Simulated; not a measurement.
**P2Ru: band structure with HSE06**

The system is P2Ru.

```xyz
6
Lattice="5.1169 0.0000 0.0000 0.0000 5.8915 0.0000 0.0000 0.0000 2.8709" Properties=species:S:1:pos:R:3 pbc="T T T"
Ru    2.5585    2.9457    1.4354
Ru    0.0000    0.0000    0.0000
P     1.7310    5.1415    1.4354
P     3.3859    0.7500    1.4354
P     4.2895    3.6957    0.0000
P     0.8274    2.1958    0.0000
```

| Item | Value |
| --- | --- |
| Program | unnamed code |
| Task | band structure |
| Functional | HSE06 |
| Potentials or basis | built-in PAW |
| Cutoff | 420 eV (not typed: the program's choice for these potentials) |
| k mesh | 4 × 4 × 6 |
| Occupations | fermi-dirac, width 0.05 eV |
| Spin | no spin polarisation |
| Path | [["G", "X", "S", "Y", "G", "Z", "U", "R", "T", "Z"], ["Y", "T"], ["U", "X"], ["S", "R"]] |
| Points for each segment of the path | 4 |

- Pressure: -2.5 GPa
- Largest force: 0.196 eV/Å
- Band gap on the k mesh: 1.14 eV, indirect (least direct gap 2.03 eV)
- Band gap along the path: 1.08 eV, indirect (least direct gap 2.05 eV)

Forces on the atoms (eV/Å):
```
Ru   0.000  0.000  0.000
Ru   0.000  0.000  0.000
P   -0.149  0.127  0.000
P    0.149 -0.127  0.000
P   -0.149 -0.127  0.000
P    0.149  0.127  0.000
```

Stress tensor (GPa, compression positive):
```
-3.56  0.00  0.00
 0.00 -1.63  0.00
 0.00  0.00 -2.28
```

Levels at the corners of the path, in eV from the valence-band top:
```
point  band 24  band 25  band 26  band 27  band 28  band 29
    Γ    -0.96    -0.94    -0.71     2.26     3.98     4.35
    X    -1.23    -1.16    -1.16     1.99     1.99     4.09
    S    -2.35    -1.62    -1.62     3.12     3.12     4.17
    Y    -1.18    -0.98    -0.98     4.74     4.74     4.85
    Γ    -0.96    -0.94    -0.71     2.26     3.98     4.35
    Z    -1.06    -0.81    -0.81     3.56     3.56     4.03
    U    -2.39     0.00     0.00     2.18     2.18     2.91
    R    -1.92    -0.37    -0.37     2.48     2.48     3.64
    T    -0.81    -0.53    -0.53     3.54     3.54     5.12
    Z    -1.06    -0.81    -0.81     3.56     3.56     4.03
    Y    -1.18    -0.98    -0.98     4.74     4.74     4.85
    T    -0.81    -0.53    -0.53     3.54     3.54     5.12
    U    -2.39     0.00     0.00     2.18     2.18     2.91
    X    -1.23    -1.16    -1.16     1.99     1.99     4.09
    S    -2.35    -1.62    -1.62     3.12     3.12     4.17
    R    -1.92    -0.37    -0.37     2.48     2.48     3.64
```

Wall time 110 s on 1 × NVIDIA H100 80GB HBM3 with 2 threads of AMD EPYC 7R13 Processor (Zen 3), with other jobs on the host, peak memory 3.1 GiB.

Caveat: the k mesh misses the band edges, so the gap on the mesh is wider than the one along the path; the PAW data sets come from PBE, with cores solved anew for the run's functional, which leaves a small shift of forces and pressure; the thresholds are loose for stress.
